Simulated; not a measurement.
# C: relaxing cell and atoms

Aim: for C, one run (relaxing cell and atoms).

Computed with an electronic-structure code (DFT r2SCAN+rVV10, scalar-relativistic, plane waves, PAW, unless a step's input says otherwise).

**The experiment to reproduce.**

The room-temperature lattice constants, quoted from earlier experiment, are a = 2.462 Å and c = 6.707 Å [6]. X-ray diffraction on SP-1 graphite powder gives a layer spacing of 3.36 Å [8], within 0.01 Å of half that c. A static calculation should be compared with a shorter c: cooling to low temperature removes roughly 0.04 Å, and zero-point motion accounts for a further small expansion. The in-plane constant hardly changes on cooling.

The interlayer energy scatters widely, partly because its definition varies. Thermal desorption of polyaromatic hydrocarbons gives a binding energy of 52 ± 5 meV per carbon atom, which the source identifies with the interlayer cohesive energy; it derives a cleavage energy of 61 ± 5 meV/atom from this [7]. Earlier results quoted there are 43 ± 5 meV/atom from heats of wetting and 35 meV/atom from the radial deformation of multi-wall nanotubes [7]. All these routes are indirect.

Force microscopy at 22 °C in ambient air gives average cohesion energies of 0.328 ± 0.028 J/m² for normal separation and 0.361 ± 0.014 J/m² for shear; the source suggests that friction may slightly raise the shear value [4]. Earlier measurements on micrometre-sized square mesas, quoted there, gave 0.35 and 0.37 ± 0.01 J/m², while one on much smaller circular mesas was about a third lower [4]. Energies of 0.33 to 0.37 J/m² correspond to roughly 54 to 61 meV per surface atom. They belong beside a calculated cleavage energy, not the slightly smaller cost of removing one layer.

Inelastic x-ray scattering on a single crystallite of a natural flake, with a total resolution of 3 meV, places the E2g LO mode at 196.0 meV and the B2g out-of-plane optical mode at 107.6 meV, both near Γ [3]. The out-of-phase layer mode ZO′ lies at 13.6 and 23.3 meV at 0.16 and 0.4 of the way from Γ to M [3]. Extrapolation to Γ falls about 3 meV below the 15.7 meV quoted from neutron scattering, which the source regards as agreement [3]. The two finite-wavevector points make the more direct test of a calculated dispersion.

For the electronic structure, valence-band photoemission from HOPG shows features near 3.0 eV (2p-π), 6.0 eV (2p-σ+π), 8.0 eV (2p-σ) and 10.0 eV (2s-σ) [9]. These suit comparison with a cross-section-weighted density of states, not with band energies at a single k-point. The C 1s binding energy is 284.4 ± 0.05 eV [2]. Room-temperature absorption at the carbon K edge of HOPG has π* and σ* resonances around 285 and 292 eV [5]; the core hole pulls spectral weight to lower energy than in the ground-state density of empty states.

Ellipsometry on HOPG at 23 K and 543.5 nm gives n = 2.645 ± 0.030 and k = 0.964 ± 0.037 [1]. The source lists literature values from 2.15 to 2.73 for n and from 0.57 to 1.94 for k, so k in particular is poorly settled. These are effective isotropic constants, so neither should be equated with a calculated in-plane component.

Sources

[1] "Ellipsometry with polarisation analysis at cryogenic temperatures inside a vacuum chamber" (2013, arXiv:1307.5879)
[2] "Highly Boron-Doped Graphite and Diamond Synthesized From Adamantane and Ortho-Carborane under High Pressure" (2021, arXiv:2108.04709)
[3] "The phonon dispersion of graphite by inelastic x-ray scattering" (2007, arXiv:0705.2418)
[4] "Direct measurements of interfacial adhesion in 2D materials and van der Waals heterostructures in ambient air" (2020, doi:10.1038/s41467-020-19411-7)
[5] "Defect-induced magnetism in graphite through neutron irradiation" (2014, arXiv:1410.1308)
[6] "Defect topology and annihilation by cooperative cascading movement of atoms in highly neutron irradiated graphite" (2020, arXiv:2002.05975)
[7] "The interlayer cohesive energy of graphite from thermal desorption of polyaromatic hydrocarbons" (2003, arXiv:cond-mat/0308451)
[8] "Reversible Fluorination of Graphene: towards a Two-Dimensional Wide Bandgap Semiconductor" (2010, arXiv:1005.0113)
[9] "Chemical Modification of Graphene Oxide by Nitrogenation: An X-ray Absorption and Emission Spectroscopy Study" (2017, doi:10.1038/srep42235)

The values used for the comparison:

From “The phonon dispersion of graphite by inelastic x-ray scattering”, 2007, arxiv:0705.2418, for a bulk crystal of C: lattice constant a 2.463 Å; lattice constant c 6.712 Å.

How close the calculation comes is told below.

## 1. The system as given

The structure is hexagonal, space group P6_3/mmc (No. 194). Conventional cell: a = 2.460 Å, b = 2.460 Å, c = 6.700 Å, α = 90.00°, β = 90.00°, γ = 120.00°. Around C (site symmetry -6m2) lie 3 C at 1.42 Å.

Structure file:

```
CELL_PARAMETERS angstrom
2.46000 0.00000 0.00000
-1.23000 2.13042 0.00000
0.00000 0.00000 6.70000
ATOMIC_POSITIONS crystal
C 0.00000 0.00000 0.25000
C 0.33333 0.66667 0.25000
C 0.00000 0.00000 0.75000
C 0.66667 0.33333 0.75000
```

## 2. Relaxing cell and atoms: C, no spin

Contents of input.yaml:

```yaml
crystal:
  lattice:
    - [2.46, 0.0, 0.0]
    - [-1.23, 2.1304224933, 0.0]
    - [0.0, 0.0, 6.7]
  atoms:
    - { symbol: C, position: [0.0, 0.0, 0.25] }
    - { symbol: C, position: [0.3333333333, 0.6666666667, 0.25] }
    - { symbol: C, position: [0.0, 0.0, 0.75] }
    - { symbol: C, position: [0.6666666667, 0.3333333333, 0.75] }
scf:
  occupations: { method: gaussian, width: 0.05 }
output:
  forces: true
  stress: true
  eigenvalues: true
  write_density: true
  write_potential: true
  elf: true
  volumetric_format: npy
kpoints:
  mp_grid: { grid: [24, 24, 8] }
hamiltonian:
  xc: r2scan
  dispersion: rvv10
relax:
  f_tol: 0.01
  adjacent_minimum: "off"
  cell: { stress_tol: 0.05 }
```

Command:

```
$ dft run input.yaml --threads 2 --pin off --max-ram 6144MiB --backend cpu --events-out ev --progress --plain --runs-dir out
```

Log:

```text
Warning: RAYON_NUM_THREADS=2 ignored (pool sized by the plan → 2); use --threads N
Engine: dft, x86_64-unknown-linux-gnu
Pseudopotentials: kind: paw
Pseudopotential: C, paw, valence charge 4, recommended cutoff 500 eV (meta_gga), C.paw
Functional definition: r2SCAN+rVV10
  parameter k0 = 0.174
  parameter k1 = 0.065
  parameter a1 = 4.9479
  exchange = r2scan_x(k0 = k0, k1 = k1, a1 = a1)
  correlation = r2scan_c + rvv10(11.95, 0.0093)
Crystal: 4 atoms, lattice volume = 35.114 Å³
Basis set: ecut = 500 eV, 883 PW (Γ), exchange–correlation on 96×96×240 points (64 copies of the dense FFT grid, shifted against one another)
Bands: 12, of which v1, the nominal top of the filled ones, is band 8 counted from 1 (7 counted from 0)
Symmetry: 24 space group operations
Space group: P63/mmc (ITA 194), of the structure as read, at distance tolerance 3.3e-5 Å
k-points: 305 of 4608
Non-local potential: C, projectors of the file, l = 0: 2, l = 1: 2, l = 2: 1
PAW form: soft (Blöchl's): semilocal exchange-correlation on the pseudo side does not see the compensation charge
rVV10 density: all electrons in the spheres
PAW frozen core: C, regenerated for the run's functional (the file was generated under x = pbe(κ = 0.804, μ = 0.2195149727645171), c = pbe(β = 0.06672455060314922))
PAW one-centre angular grid: C, 302 points (default); XC on 239 of its mesh's 2573 points in the sphere
Initial density: superposition of atomic densities (neutral atoms: chi_scale 0, normalization atom), corrected by the library's trained network
Initial wavefunctions: pseudopotential atomic-orbital guess
Functional: x = r2scan, c = r2scan + rvv10(b = 11.95, C = 0.0093); τ floored in thin density (d = 2e-4 eV/Å³)
SCF iter   1: F=—  HF=-1005.914418 eV  |F-HF|=—  |Δ(HF+E_count)|=         —  Δρ=7.97e-3  dr2=8.27e-3  dr2_τ=8.05e-1  ethr=1.77e-3  ⟨swp⟩=6.4  Hψ=21081  notcnv=0
preconditioner: auto → none  [metal: Δε(μ)=0.013 eV  Ē_g=16.624 eV  σ=0.050 eV  W_gap=0.15  n_scr=4 (ndim 8)  ℏωp=25.1 eV  f_vac=0.001  D(μ)=0.16/eV (n_scr^D=0)  sad-step TF]
SCF iter   2: F=—  HF=-1005.988531 eV  |F-HF|=—  |Δ(HF+E_count)|=   7.41e-2  Δρ=5.62e-3  dr2=4.50e-3  dr2_τ=1.60e-4  ethr=5.17e-5  ⟨swp⟩=2.0  Hψ=9760  notcnv=0
SCF iter   3: F=—  HF=-1005.988049 eV  |F-HF|=—  |Δ(HF+E_count)|=   4.82e-4  Δρ=1.68e-3  dr2=5.59e-4  dr2_τ=1.59e-4  ethr=2.81e-5  ⟨swp⟩=2.1  Hψ=7000  notcnv=0
SCF iter   4: F=—  HF=-1005.987953 eV  |F-HF|=—  |Δ(HF+E_count)|=   9.63e-5  Δρ=8.70e-4  dr2=1.06e-4  dr2_τ=1.06e-5  ethr=3.49e-6  ⟨swp⟩=2.5  Hψ=6000  notcnv=0
SCF iter   5: F=—  HF=-1005.987949 eV  |F-HF|=—  |Δ(HF+E_count)|=   3.79e-6  Δρ=2.76e-4  dr2=1.16e-5  dr2_τ=1.04e-6  ethr=6.65e-7  ⟨swp⟩=2.3  Hψ=6030  notcnv=0
SCF iter   6: F=—  HF=-1005.987948 eV  |F-HF|=—  |Δ(HF+E_count)|=   1.03e-6  Δρ=5.63e-5  dr2=5.00e-7  dr2_τ=1.65e-8  ethr=7.22e-8  ⟨swp⟩=2.2  Hψ=6048  notcnv=0
SCF iter   7: F=-1005.987948 eV  HF=-1005.987948 eV  |F-HF|=2.81e-9  |Δ(HF+E_count)|=   1.61e-8  Δρ=9.33e-6  dr2=1.38e-8  dr2_τ=5.54e-10  ethr=6.25e-10  ⟨swp⟩=9.8  Hψ=26981  notcnv=0
SCF 1 converged in 7 iterations: F = -1005.987948 eV  dr2 = 1.38e-8
relax step   1: F+E_penalty+E_count = -1005.98794792 eV  Δ(F+E_penalty+E_count) = +0.000e0 eV  max|allowed force component| = 3.053e-16 eV/Å  Δτ_max = 0.0000 Å  P = -1.651 GPa  Ω = 35.114 Å³  (7 SCF iters, dr2 threshold 1.00e-7 eV, accepted)
Crystal: 4 atoms, lattice volume = 34.942 Å³
rVV10 density: all electrons in the spheres
Initial density: handed on by an earlier stage of this run
Initial wavefunctions: those handed on with the density
iter 1 solved again at ethr=3.30e-6 eV; its pass at ethr=3.10e-3 eV (dr2=5.28e-4 eV) is discarded
SCF iter   1: F=—  HF=-1005.988855 eV  |F-HF|=—  |Δ(HF+E_count)|=         —  Δρ=1.05e-3  dr2=4.79e-4  dr2_τ=2.63e-4  ethr=3.30e-6  ⟨swp⟩=1.5  Hψ=26686  notcnv=0
preconditioner: auto → none  [metal: Δε(μ)=0.010 eV  Ē_g=16.697 eV  σ=0.050 eV  W_gap=0.11  n_scr=4 (ndim 8)  ℏωp=25.1 eV  f_vac=0.000  D(μ)=0.17/eV (n_scr^D=0)]
SCF iter   2: F=—  HF=-1005.988965 eV  |F-HF|=—  |Δ(HF+E_count)|=   1.10e-4  Δρ=3.29e-4  dr2=4.03e-5  dr2_τ=2.15e-6  ethr=2.99e-6  ⟨swp⟩=2.8  Hψ=6147  notcnv=0
SCF iter   3: F=—  HF=-1005.988957 eV  |F-HF|=—  |Δ(HF+E_count)|=   8.00e-6  Δρ=5.04e-5  dr2=2.98e-7  dr2_τ=3.33e-8  ethr=2.50e-9  ⟨swp⟩=9.5  Hψ=32744  notcnv=0
SCF iter   4: F=-1005.988957 eV  HF=-1005.988957 eV  |F-HF|=2.52e-9  |Δ(HF+E_count)|=   3.19e-7  Δρ=9.90e-6  dr2=1.95e-8  dr2_τ=2.97e-9  ethr=1.86e-9  ⟨swp⟩=6.6  Hψ=23548  notcnv=0
SCF 2 converged in 4 iterations: F = -1005.988957 eV  dr2 = 1.95e-8
relax step   2: F+E_penalty+E_count = -1005.98895720 eV  Δ(F+E_penalty+E_count) = -1.009e-3 eV  max|allowed force component| = 7.124e-16 eV/Å  Δτ_max = 0.0000 Å  P = -0.516 GPa  Ω = 34.942 Å³  energy of the carried Pulay correction = +5.835e-5 eV  (4 SCF iters, dr2 threshold 4.00e-7 eV, accepted)
Crystal: 4 atoms, lattice volume = 34.868 Å³
rVV10 density: all electrons in the spheres
iter 1 solved again at ethr=6.46e-7 eV; its pass at ethr=3.10e-3 eV (dr2=1.03e-4 eV) is discarded
SCF iter   1: F=—  HF=-1005.989066 eV  |F-HF|=—  |Δ(HF+E_count)|=         —  Δρ=4.69e-4  dr2=9.47e-5  dr2_τ=5.16e-5  ethr=6.46e-7  ⟨swp⟩=1.5  Hψ=26608  notcnv=0
preconditioner: auto → none  [metal: Δε(μ)=0.010 eV  Ē_g=16.707 eV  σ=0.050 eV  W_gap=0.12  n_scr=4 (ndim 8)  ℏωp=25.2 eV  f_vac=0.000  D(μ)=0.16/eV (n_scr^D=0)]
SCF iter   2: F=—  HF=-1005.989086 eV  |F-HF|=—  |Δ(HF+E_count)|=   1.93e-5  Δρ=1.48e-4  dr2=8.02e-6  dr2_τ=4.22e-7  ethr=5.92e-7  ⟨swp⟩=2.8  Hψ=6118  notcnv=0
SCF iter   3: F=-1005.989084 eV  HF=-1005.989084 eV  |F-HF|=6.31e-8  |Δ(HF+E_count)|=   1.48e-6  Δρ=2.30e-5  dr2=6.10e-8  dr2_τ=6.76e-9  ethr=2.50e-9  ⟨swp⟩=8.3  Hψ=29822  notcnv=0
SCF 3 converged in 3 iterations: F = -1005.989084 eV  dr2 = 6.10e-8
relax step   3: F+E_penalty+E_count = -1005.98908422 eV  Δ(F+E_penalty+E_count) = -1.270e-4 eV  max|allowed force component| = 6.014e-16 eV/Å  Δτ_max = 0.0000 Å  P = +0.004 GPa  Ω = 34.868 Å³  energy of the carried Pulay correction = +8.408e-5 eV  (3 SCF iters, dr2 threshold 4.00e-7 eV, accepted)
rVV10 density: all electrons in the spheres
Initial wavefunctions: pseudopotential atomic-orbital guess (no wavefunctions were taken with the density)
iter 1 solved again at ethr=1.45e-7 eV; its pass at ethr=3.10e-3 eV (dr2=2.32e-5 eV) is discarded
SCF iter   1: F=—  HF=-1005.988996 eV  |F-HF|=—  |Δ(HF+E_count)|=         —  Δρ=2.56e-5  dr2=6.09e-8  dr2_τ=2.31e-8  ethr=1.45e-7  ⟨swp⟩=4.2  Hψ=32349  notcnv=0
preconditioner: auto → none  [metal: Δε(μ)=0.010 eV  Ē_g=16.701 eV  σ=0.050 eV  W_gap=0.12  n_scr=4 (ndim 8)  ℏωp=25.2 eV  f_vac=0.000  D(μ)=0.16/eV (n_scr^D=0)]
SCF iter   2: F=—  HF=-1005.988996 eV  |F-HF|=—  |Δ(HF+E_count)|=   3.34e-7  Δρ=1.35e-5  dr2=1.68e-8  dr2_τ=1.75e-9  ethr=3.80e-10  ⟨swp⟩=2.3  Hψ=5923  notcnv=0
SCF iter   3: F=—  HF=-1005.988996 eV  |F-HF|=—  |Δ(HF+E_count)|=   2.86e-8  Δρ=5.97e-7  dr2=8.09e-11  dr2_τ=1.16e-11  ethr=1.05e-10  ⟨swp⟩=2.1  Hψ=5964  notcnv=0
SCF iter   4: F=-1005.988996 eV  HF=-1005.988996 eV  |F-HF|=3.75e-12  |Δ(HF+E_count)|=  1.68e-11  Δρ=2.47e-7  dr2=1.23e-11  dr2_τ=2.26e-12  ethr=1.00e-12  ⟨swp⟩=6.9  Hψ=19163  notcnv=0
SCF 4 converged in 4 iterations: F = -1005.988996 eV  dr2 = 1.23e-11
relax step   4: F+E_penalty+E_count = -1005.98899615 eV  Δ(F+E_penalty+E_count) = +8.807e-5 eV  max|allowed force component| = 5.921e-16 eV/Å  Δτ_max = 0.0000 Å  P = +0.006 GPa  Ω = 34.868 Å³  stress off target by 7.68e-3 GPa  SCF on the basis re-selected at this cell (its energy is not comparable with the rows above)  (4 SCF iters)
basis re-selected at this cell: Δ(F+E_penalty+E_count) = +8.807e-5 eV, ΔP = +0.001 GPa vs the last step (what re-selecting the basis moved, of the pressure what is left beyond the Pulay correction that the steps carried, after the strain that the cell walked since its last selection, with what the two solves' SCF thresholds leave and, on support functions, any second-order correction that the steps lacked; it is no measure of the basis error at this ecutwfc). This SCF's stress stands 7.68e-3 GPa from its target on what of the cell is left free (relax.cell.stress_tol is 5.00e-2 GPa) and its largest allowed force component is 5.92e-16 eV/Å (relax.f_tol is 1.00e-2 eV/Å): within both
SCF converged after 4 iterations
Free energy (F): -1005.988996 eV
Harris-Foulkes:  -1005.988996 eV  (|F-HF|=3.75e-12)
Internal energy: -1005.988790 eV  (E = F + TS)
E sigma→0 (E₀):  -1005.988893 eV
Entropy (-TS):   -0.000206 eV (-0.052 meV/atom)
Fermi energy:    7.061974 eV
--- Per-component energies (eV) ---
  E_band       = -42.928733
  E_kinetic    = 363.436332
  E_local      = -604.490317  (includes V_loc(G=0)·N_el)
  E_nonlocal   = 107.769869
  E_hartree    = 182.075062
  E_xc         = -188.248048
  E_vxc        = -261.371595  (∫ρ·V_xc dr)
  E_paw        = -403.503533  (= ΣΔE_a)
  E_vpaw       = -27.000794  (= ΣTr[D̂ρ^β])
  E_aug_tail   = 0.000015  (compensation charges beyond the density's cutoff)
  E_vtau       = 14.577614  (kinetic-family band-sum trace: ∫τ·v_τ [+ j·A + Jᵃ·Aᵃ] dr)
  E_ewald      = -462.929074
  E_core_change = -0.099095  (= ΣΔE_core)
  E_smearing   = -0.000206  (= −TS)
  E_closure    = 0.000000  (closes the sum)
  Σ components = -1005.988996   (vs F -1005.988996, Δ=0.00e0)
--- Forces (eV/Å), atoms counted from 1 ---
  atom   1  C      0.00000000    -0.00000000     0.00000000
  atom   2  C     -0.00000000     0.00000000    -0.00000000
  atom   3  C     -0.00000000     0.00000000    -0.00000000
  atom   4  C      0.00000000    -0.00000000     0.00000000
  max |Σ_I F_I| component: 7.40e-17 eV/Å
--- Stress (GPa, compression-positive) ---
        0.007683       0.000000      -0.000000
        0.000000       0.007683      -0.000000
       -0.000000      -0.000000       0.001335
  P = ⅓ Tr σ = 0.0056 GPa (0.056 kbar)
--- Band table (eV; the first three rows and the last of 305) ---
  k-point 0: bands = ["-13.9195", "-13.6083", "-2.0237", "0.0694", "3.8510", "3.8510", "3.8712", "3.8712", "11.4161", "15.8326", "15.8326", "15.8902"]
  k-point 1: bands = ["-13.9084", "-13.6210", "-1.9570", "-0.0296", "3.8518", "3.8518", "3.8704", "3.8704", "11.6228", "15.8347", "15.8347", "15.8879"]
  k-point 2: bands = ["-13.8764", "-13.6566", "-1.7629", "-0.2992", "3.8539", "3.8539", "3.8682", "3.8682", "12.2140", "15.8408", "15.8408", "15.8815"]
  k-point 304: bands = ["-6.4298", "-6.4298", "-6.4234", "-6.4234", "-4.0934", "-4.0934", "7.0711", "7.0711", "7.0799", "7.0799", "17.5372", "17.5372"]
--- Relaxed structure (3 steps of the walk, 3 accepted, 1 SCFs on fresh bases) ---
  F+E_penalty+E_count = -1005.98899615 eV   max|allowed force component| = 5.921e-16 eV/Å   (the final SCF, on the basis selected at the relaxed cell)
  cell:  # Å, volume = 34.8679 Å³
    - [2.4553098699956233, -3.689412574624325e-33, 3.0745104788536043e-33]
    - [-1.2276549349978116, 2.126360721578877, -2.9155444614397656e-33]
    - [8.34082884253945e-33, -4.334603965414203e-33, 6.678563517862153]
  atoms:
    - { symbol: C, position: [1.6407427996262483e-33, -1.4464210365331617e-32, 0.24999999999999997] }
    - { symbol: C, position: [0.33333333333333326, 0.6666666666666666, 0.24999999999999997] }
    - { symbol: C, position: [4.672049350138746e-33, 1.8321333129420043e-32, 0.75] }
    - { symbol: C, position: [0.6666666666666667, 0.33333333333333326, 0.75] }
```

Wall time 33 s (2 threads of AMD EPYC 7R43 (Zen 3), shared host); peak memory 0.67 GiB.

The steps of the relaxation:

| step | E - E(step 1) (eV/cell) | largest force component (eV/Å) | pressure (GPa) | volume (Å³) |
| --- | --- | --- | --- | --- |
| 1 | 0.0000 | 0.0000 | -1.65 | 35.11 |
| 2 | -0.0010 | 0.0000 | -0.52 | 34.94 |
| 3 | -0.0011 | 0.0000 | 0.00 | 34.87 |
| 4 | -0.0010 | 0.0000 | 0.01 | 34.87 |

Step 1 is the start. Step 4 repeats the geometry before it on a plane-wave basis chosen anew for that cell, so its energy need not be comparable with the rows above.

|  | before | after | change |
| --- | --- | --- | --- |
| a (Å) | 2.460 | 2.455 | -0.2 % |
| b (Å) | 2.460 | 2.455 | -0.2 % |
| c (Å) | 6.700 | 6.679 | -0.3 % |
| volume (Å³/atom) | 8.78 | 8.72 | -0.7 % |
| shortest distance (Å) | 1.420 | 1.418 | -0.2 % |
| space group (0.01 Å) | P6_3/mmc | P6_3/mmc | same |

The run keeps the 24 symmetry operations of the start, so it could not have lowered the symmetry.

Density in a lattice plane of the grid's cell (edges 2.46 and 6.68 Å, at 0.000 of the third edge), which holds C.

Ten even steps from ' ' (0.03 e/Å³) to '@' (1.85 e/Å³):
```
                
....          ..
----::......::--
####++==--==++##
@@@@%%++==++%%@@
####++==--==++##
----::......::--
....          ..
                
                
                
....          ..
----::......::--
####++==--==++##
@@@@%%++==++%%@@
####++==--==++##
----::......::--
....          ..
                
                
```
Columns run along the first of these edges and rows up along the second, over one cell in 8 and 20 even steps from the bottom left corner. Atoms in the plane (fractional): C at (0.00, 0.25), C at (0.00, 0.75).

ELF in the same plane.

Ten even steps from '0' (0.01) to '9' (0.81):
```
21100011
66533356
78865688
26986896
04996994
26986896
78865688
66533356
21100011
00000000
21100011
66533356
78865688
26986896
04996994
26986896
78865688
66533356
21100011
00000000
```
Columns run along the first of these edges and rows up along the second, over one cell in 8 and 20 even steps from the bottom left corner. Atoms in the plane (fractional): C at (0.00, 0.25), C at (0.00, 0.75).

Both are smooth fields of the valence electrons: close to the nuclei they are not physical.

Outside the cores ELF peaks at 0.94 on the C–C line, 0.7 Å from C.

## 3. Results

```
step  volume (Å³/atom)  pressure (GPa)  energy (eV)  gap on the mesh (eV)  time
   2              8.72             0.0    -1005.989                  0.00  33 s
```

| quantity | value |
| --- | --- |
| relaxed cell, step 2 | a = 2.455 Å, b = 2.455 Å, c = 6.679 Å, α = 90.00°, β = 90.00°, γ = 120.00° |

In words: Measured lattice constant a of C: 2.463 Å (“The phonon dispersion of graphite by inelastic x-ray scattering”, 2007, arxiv:0705.2418). This calculation gives 2.455 Å (-0.3 %). 2 values of this kind are on record in papers (2.463 to 2.464 Å); this one was drawn at random among those near their median. Measured lattice constant c of C: 6.712 Å (“The phonon dispersion of graphite by inelastic x-ray scattering”, 2007, arxiv:0705.2418). This calculation gives 6.679 Å (-0.5 %). 2 values of this kind are on record in papers (6.711 to 6.712 Å); this one was drawn at random among those near their median. That is the cell relaxed with r2SCAN+rVV10, without thermal expansion or zero-point motion.
